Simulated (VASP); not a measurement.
# ZrSe₂: optical spectrum of independent particles, by functional and spin-orbit coupling

ZrSe₂, P-3m1 (no. 164), 3 atoms in the cell.

| Functional | Spin-orbit coupling | ε at zero frequency, electronic | Mean energy of the absorption, weighted by Im ε (eV) | Direct gap on the mesh (eV) | Time (s) |
|---|---|---|---|---|---|
| PBE | no | 14.84 | 5.01 | 1.05 | 9.5 |
| LDA | no | 16.17 | 4.87 | 0.97 | 8.3 |
| PBEsol | no | 15.61 | 4.93 | 1.01 | 8.9 |
| r2SCAN | no | 11.54 | 5.46 | 1.35 | 44 |
| TB-mBJ | no | 10.93 | 5.50 | 1.39 | 48 |
| TPSS | no | 13.82 | 5.14 | 1.13 | 44 |
| PBE | yes | 15.17 | 4.99 | 0.91 | 35 |
| TB-mBJ | yes | 11.04 | 5.49 | 1.27 | 239 |

Limits: The pull between electron and hole is left out; rows 1, 2, 3, 4, 6, 7: the onset follows the functional's gap, which semilocal functionals usually make too small; ε and the spectrum are means over the tensor's diagonal, which can differ by direction here.

## Input of the first row

INCAR:
```
  PREC = Accurate
  ENCUT = 270
  ISMEAR = 0
  SIGMA = 0.02
  EDIFF = 1E-7
  LASPH = T
  KPAR = 4
  LWAVE = T
  LCHARG = F
  LOPTICS = T
  ALGO = Normal
  NBANDS = 32
  NEDOS = 2000
  CSHIFT = 0.1
  GGA = PE
```

KPOINTS:
```
k-points
0
Gamma
  10 10 6
```

POSCAR:
```
ZrSe2
1.0
    3.7980000000      0.0000000000      0.0000000000
   -1.8990000000      3.2891644836      0.0000000000
    0.0000000000      0.0000000000      6.1920000000
Zr Se
1 2
Direct
    0.0000000000      0.0000000000      0.0000000000
    0.6666666667      0.3333333333      0.7500000000
    0.3333333333      0.6666666667      0.2500000000
```

Commands:
```
cat potpaw_PBE.64/Zr_sv/POTCAR potpaw_PBE.64/Se/POTCAR > POTCAR
mpirun -np 4 vasp_std > vasp.out
```

Changes of row 7 against the first:
```
- NBANDS = 32
+ NBANDS = 64
+ LSORBIT = True
+ MAGMOM = 9*0
+ GGA_COMPAT = False
- vasp_std
+ vasp_ncl
```

VASP 6.6.1 took 9.5 s on 4 cores (Intel Xeon 6975P-C (Granite Rapids)), a shared host.
